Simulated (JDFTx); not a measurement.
**PtS2: equation of state with PBE**

The system is PtS2.

```
Pt S
1.0
     3.54320    0.00000    0.00000
    -1.77160    3.06850    0.00000
     0.00000    0.00000    5.03880
Pt S
1 2
Direct
  0.00000 0.00000 0.00000
  0.66667 0.33333 0.77300
  0.33333 0.66667 0.22700
```

| Property | Result |
| --- | --- |
| Program | JDFTx 1.7.0 (patched build) |
| Task | equation of state |
| Functional | PBE |
| Potentials or basis | PseudoDojo-SR-PBE-0.5-standard |
| Cutoff | 1143 eV |
| Density cutoff | 9143 eV |
| k mesh | 9 × 9 × 5 |
| Occupations | fermi-dirac, width 0.05 eV |
| Spin | no spin polarisation |
| Bands | 22 |
| Density cutoff over wavefunction cutoff | 8 |
| Max SCF steps | 100 |
| SCF threshold on the energy | 1e-09 Ha |
| Solver of the electrons | scf |

* Equilibrium volume: 19.72 Å³/atom (rough: see the caveat)
* Bulk modulus at fixed shape and positions: 124 GPa (rough)

Energy against volume, from the lowest point:
```
volume (Å³/atom)  energy (meV/atom)
          17.165             164.08
          17.531             114.93
          17.896              75.77
          18.261              45.58
          18.626              23.41
          18.992               8.46
          19.357               0.00
```

Caveat: the minimum lies near or beyond the end of the volumes run; the cell was scaled at fixed shape and fractional positions, which overstates the stiffness of a crystal with free parameters, most of all of layers and chains. Spin-orbit coupling is left out, which matters for the levels of Pt.
